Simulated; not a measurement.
## Magnetic states of LaCrGe₃

```
La Cr Ge
1.0
     6.20040    0.00000    0.00000
    -3.10020    5.36970    0.00000
     0.00000    0.00000    5.76600
La Cr Ge
2 2 6
Direct
  0.33333 0.66667 0.75000
  0.66667 0.33333 0.25000
  0.00000 0.00000 0.00000
  0.00000 0.00000 0.50000
  0.19335 0.38670 0.25000
  0.80665 0.19335 0.75000
  0.61330 0.80665 0.25000
  0.80665 0.61330 0.75000
  0.19335 0.80665 0.25000
  0.38670 0.19335 0.75000
```

Computed with plane-wave PAW DFT: r2SCAN, 500 eV cutoff, 6×6×6 Γ-centred mesh, fermi-dirac occupations of width 0.050 eV. The atoms are fixed and numbered as listed; spin is collinear, without spin-orbit coupling.

The cycle has several fixed points for this cell. Moments (μB):

```tsv
state	Cr3	Cr4	other atoms together	size of the net moment a cell
A	2.56	-2.56	0.00	0.00
B	0.00	0.00	0.00	0.00
C	2.24	2.24	-0.62	3.68
```

Site moments are taken in small spheres that don't touch (radius about 0.4 of the atom's shortest bond), so those of the magnetic atoms read low, and they needn't add up to the net moment. State B was run without spin polarisation.

Which state has the lowest energy at zero smearing, and how far up are the others?

State C (parallel moments) is lowest; A (antiparallel, compensated) lies 10.6 meV above it, B (without moments) lies 117 meV above it, all counted an atom of the cell.

Which states have a gap on the mesh, and what pressure does each exert on this cell?

A: no gap, 2.4 GPa; B: no gap, -2.7 GPa; C: no gap, 0.8 GPa (positive in compression). Moments take up room: without them the pressure is lower, so that state wants a smaller cell.

What does magnetism gain here?

117 meV an atom of the cell, or 583 meV for each Cr atom, against state B, which has none. In a metal like this the level decides whether moments form at all, so this is no ordering energy.

The cell is that of a Crystallography Open Database entry, unchanged.

Caveats: only orders that fit this cell and collinear spins were tried, so the true order may need a larger cell or canted moments; atoms and cell are not relaxed, and each state would relax in its own way; r2SCAN overestimates the moments and magnetic energies of itinerant metals, and can make a paramagnetic metal magnetic; the k mesh is coarse, so differences of a few meV are uncertain where a state is a metal; one start a pattern, so a lower state of the same pattern may exist.
